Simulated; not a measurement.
Geometry optimisation: input, command and trajectory.

```yaml
crystal:
  lattice:
    - [0.0, 4.4393435605, 4.4393435605]
    - [4.4393435605, 0.0, 4.4393435605]
    - [4.4393435605, 4.4393435605, 0.0]
  atoms:
    - { symbol: K, position: [0.5, 0.5, 0.5] }
    - { symbol: Rb, position: [0.25, 0.25, 0.25] }
    - { symbol: Rb, position: [0.75, 0.75, 0.75] }
    - { symbol: Cr, position: [0.0, 0.0, 0.0], spin: 2.62 }
    - { symbol: F, position: [0.7844040185, 0.2155959815, 0.2155959815] }
    - { symbol: F, position: [0.2155959815, 0.7844040185, 0.2155959815] }
    - { symbol: F, position: [0.2155959815, 0.7844040185, 0.7844040185] }
    - { symbol: F, position: [0.7844040185, 0.2155959815, 0.7844040185] }
    - { symbol: F, position: [0.2155959815, 0.2155959815, 0.7844040185] }
    - { symbol: F, position: [0.7844040185, 0.7844040185, 0.2155959815] }
basis:
  ecutwfc: 420
kpoints:
  mp_grid: { grid: [6, 6, 6] }
hamiltonian:
  xc: pbe
scf:
  occupations: { method: gaussian, width: 0.02 }
output:
  forces: true
  stress: true
  eigenvalues: true
  populations: true
magnetization:
  spin_polarized: true
relax:
  adjacent_minimum: "off"
  f_tol: 0.01
  max_steps: 30
```

```bash
dft run input.yaml --threads 2 --pin off --max-ram 5120MiB --backend cpu --events-out ev --progress --plain --runs-dir out
```

All numbers below come from DFT PBE, scalar-relativistic, plane waves, PAW.

The volume is held at 0.97 times that of the relaxed cell.

Of 4 frames 3 are shown, positions in Å and forces in eV/Å; the SCF threshold varies from step to step.

```xyz
10
Lattice="0.0000 4.4393 4.4393 4.4393 0.0000 4.4393 4.4393 4.4393 0.0000" Properties=species:S:1:pos:R:3:forces:R:3 pbc="T T T" step=1 free_energy_over_end_meV_per_atom=0.90
K     4.4393    4.4393    4.4393    0.0000    0.0000    0.0000
Rb    2.2197    2.2197    2.2197    0.0000    0.0000    0.0000
Rb    6.6590    6.6590    6.6590    0.0000    0.0000    0.0000
Cr    0.0000    0.0000    0.0000    0.0000    0.0000    0.0000
F     1.9142    4.4393    4.4393    0.2461    0.0000    0.0000
F     4.4393    1.9142    4.4393    0.0000    0.2461    0.0000
F     6.9645    4.4393    4.4393   -0.2461    0.0000    0.0000
F     4.4393    6.9645    4.4393    0.0000   -0.2461    0.0000
F     4.4393    4.4393    1.9142    0.0000    0.0000    0.2461
F     4.4393    4.4393    6.9645    0.0000    0.0000   -0.2461
10
Lattice="0.0000 4.4393 4.4393 4.4393 0.0000 4.4393 4.4393 4.4393 0.0000" Properties=species:S:1:pos:R:3:forces:R:3 pbc="T T T" step=2 free_energy_over_end_meV_per_atom=0.12
K     4.4393    4.4393    4.4393    0.0000    0.0000    0.0000
Rb    2.2197    2.2197    2.2197    0.0000    0.0000    0.0000
Rb    6.6590    6.6590    6.6590    0.0000    0.0000    0.0000
Cr    0.0000    0.0000    0.0000    0.0000    0.0000    0.0000
F     1.9220    4.4393    4.4393    0.0892    0.0000    0.0000
F     4.4393    1.9220    4.4393    0.0000    0.0892    0.0000
F     6.9567    4.4393    4.4393   -0.0892    0.0000    0.0000
F     4.4393    6.9567    4.4393    0.0000   -0.0892    0.0000
F     4.4393    4.4393    1.9220    0.0000    0.0000    0.0892
F     4.4393    4.4393    6.9567    0.0000    0.0000   -0.0892
10
Lattice="0.0000 4.4393 4.4393 4.4393 0.0000 4.4393 4.4393 4.4393 0.0000" Properties=species:S:1:pos:R:3:forces:R:3 pbc="T T T" step=4 free_energy_over_end_meV_per_atom=0.00
K     4.4393    4.4393    4.4393    0.0000    0.0000    0.0000
Rb    2.2197    2.2197    2.2197    0.0000    0.0000    0.0000
Rb    6.6590    6.6590    6.6590    0.0000    0.0000    0.0000
Cr    0.0000    0.0000    0.0000    0.0000    0.0000    0.0000
F     1.9264    4.4393    4.4393    0.0010    0.0000    0.0000
F     4.4393    1.9264    4.4393    0.0000    0.0010    0.0000
F     6.9523    4.4393    4.4393   -0.0010    0.0000    0.0000
F     4.4393    6.9523    4.4393    0.0000   -0.0010    0.0000
F     4.4393    4.4393    1.9264    0.0000    0.0000    0.0010
F     4.4393    4.4393    6.9523    0.0000    0.0000   -0.0010
```

The run took 58 s on 2 threads of AMD EPYC (Zen 3), on a shared host, peak memory 0.68 GiB.

The cell holds one magnetic atom, so it can only be ferromagnetic; an antiferromagnetic order may lie lower.